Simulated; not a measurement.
Input for the program (plane-wave DFT, PAW):

```yaml
crystal:
  lattice:
    - [4.01245, 0.0, 0.0]
    - [0.0, 4.01245, 0.0]
    - [0.0, 0.0, 4.01245]
  atoms:
    - { symbol: Sc, position: [0.0, 0.0, 0.0] }
    - { symbol: F, position: [0.5, 0.0, 0.0] }
    - { symbol: F, position: [0.0, 0.5, 0.0] }
    - { symbol: F, position: [0.0, 0.0, 0.5] }
basis:
  ecutwfc: 500
kpoints:
  mp_grid: { grid: [4, 4, 4] }
hamiltonian:
  xc: r2scan
scf:
  occupations: { method: gaussian, width: 0.1 }
output:
  forces: true
  stress: true
  eigenvalues: true
```

Launched with
```bash
dft run input.yaml --threads 1 --pin off --max-ram 2560MiB --backend cpu --events-out ev --progress --plain --runs-dir out
```

Theory: DFT r2SCAN, scalar-relativistic, plane waves, PAW.

From the run's log, abridged (iterations and final results):

```
SCF iter   1: F=—  HF=-4578.157384 eV  |F-HF|=—  |Δ(HF+E_count)|=         —  Δρ=1.31e-2  dr2=1.10e-1  dr2_τ=1.21e-1  ethr=1.77e-3  ⟨swp⟩=5.4  Hψ=851  notcnv=0
SCF iter   2: F=—  HF=-4578.198128 eV  |F-HF|=—  |Δ(HF+E_count)|=   4.07e-2  Δρ=5.31e-3  dr2=6.10e-3  dr2_τ=2.67e-3  ethr=3.44e-4  ⟨swp⟩=2.1  Hψ=436  notcnv=0
SCF iter   3: F=—  HF=-4578.197412 eV  |F-HF|=—  |Δ(HF+E_count)|=   7.15e-4  Δρ=2.04e-3  dr2=1.45e-3  dr2_τ=2.35e-4  ethr=1.91e-5  ⟨swp⟩=2.9  Hψ=373  notcnv=0
SCF iter   4: F=—  HF=-4578.197216 eV  |F-HF|=—  |Δ(HF+E_count)|=   1.97e-4  Δρ=3.41e-4  dr2=3.09e-5  dr2_τ=1.04e-5  ethr=4.52e-6  ⟨swp⟩=2.4  Hψ=292  notcnv=0
SCF iter   5: F=—  HF=-4578.197232 eV  |F-HF|=—  |Δ(HF+E_count)|=   1.67e-5  Δρ=3.91e-5  dr2=8.07e-7  dr2_τ=1.41e-7  ethr=9.64e-8  ⟨swp⟩=2.1  Hψ=319  notcnv=0
SCF iter   6: F=-4578.197235 eV  HF=-4578.197235 eV  |F-HF|=1.78e-7  |Δ(HF+E_count)|=   2.12e-6  Δρ=9.15e-6  dr2=5.74e-8  dr2_τ=4.59e-9  ethr=3.13e-10  ⟨swp⟩=5.3  Hψ=897  notcnv=0
SCF 1 converged in 6 iterations: F = -4578.197235 eV  dr2 = 5.74e-8
SCF converged after 6 iterations
Free energy (F): -4578.197235 eV
Harris-Foulkes:  -4578.197235 eV  (|F-HF|=1.78e-7)
Internal energy: -4578.197235 eV  (E = F + TS)
E sigma→0 (E₀):  -4578.197235 eV
Fermi energy:    2.723610 eV
--- Per-component energies (eV) ---
  E_band       = -421.854323
  E_kinetic    = 887.380607
  E_local      = -3374.514262  (includes V_loc(G=0)·N_el)
  E_nonlocal   = 293.819274
  E_hartree    = 1277.984227
  E_xc         = -339.917122
  E_vxc        = -493.586604  (∫ρ·V_xc dr)
  E_paw        = -1571.354429  (= ΣΔE_a)
  E_vpaw       = -326.502328  (= ΣTr[D̂ρ^β])
  E_aug_tail   = 0.003075  (compensation charges beyond the density's cutoff)
  E_vtau       = 35.581029  (kinetic-family band-sum trace: ∫τ·v_τ [+ j·A + Jᵃ·Aᵃ] dr)
  E_ewald      = -1751.265938
  E_core_change = -0.332666  (= ΣΔE_core)
  E_smearing   =  0.000000  (= −TS)
--- Forces (eV/Å), atoms counted from 1 ---
  atom   1  Sc     0.00000000     0.00000000     0.00000000
  atom   2  F      0.00000000     0.00000000     0.00000000
  atom   3  F      0.00000000     0.00000000     0.00000000
  atom   4  F      0.00000000     0.00000000     0.00000000
--- Stress (GPa, compression-positive) ---
        1.363120       0.000000       0.000000
        0.000000       1.363120       0.000000
        0.000000       0.000000       1.363120
  P = ⅓ Tr σ = 1.3631 GPa (13.631 kbar)
--- Band table (eV; the first three rows and the last of 10) ---
  k-point 0: bands = ["-48.3818", "-26.0516", "-26.0516", "-26.0516", "-21.9883", "-21.7392", "-21.7392", "-2.5058", "-2.5058", "-2.5058", "-1.3866", "-1.3866", "-1.3866", "-1.3266", "-1.3266", "-1.3266", "6.2512", "6.2512", "6.2512", "7.8258"]
  k-point 1: bands = ["-48.3794", "-26.3272", "-26.0495", "-26.0495", "-21.9142", "-21.7368", "-21.3224", "-3.0998", "-2.4327", "-2.4327", "-1.7851", "-1.6168", "-1.6168", "-1.4450", "-1.3436", "-1.3436", "6.2704", "6.6816", "6.6816", "7.9559"]
  k-point 2: bands = ["-48.3770", "-26.5620", "-26.0473", "-26.0473", "-21.8997", "-21.7345", "-20.8745", "-3.8072", "-2.2917", "-2.2917", "-2.0162", "-1.9215", "-1.9215", "-1.5025", "-1.3406", "-1.3406", "6.2897", "7.1138", "7.1138", "7.9684"]
  k-point 9: bands = ["-48.3672", "-26.5511", "-26.5511", "-26.5511", "-20.8662", "-20.8662", "-20.8662", "-3.8316", "-3.7624", "-3.7624", "-3.0132", "-3.0132", "-3.0132", "-0.8045", "-0.8045", "-0.8045", "7.8184", "7.8184", "7.8184", "10.7762"]
```

Self-consistency was reached.

Time: 2.7 s on 1 thread of Intel(R) Xeon(R) Platinum 8488C (Sapphire Rapids), on a shared host, peak memory 0.45 GiB.

The k mesh is coarse.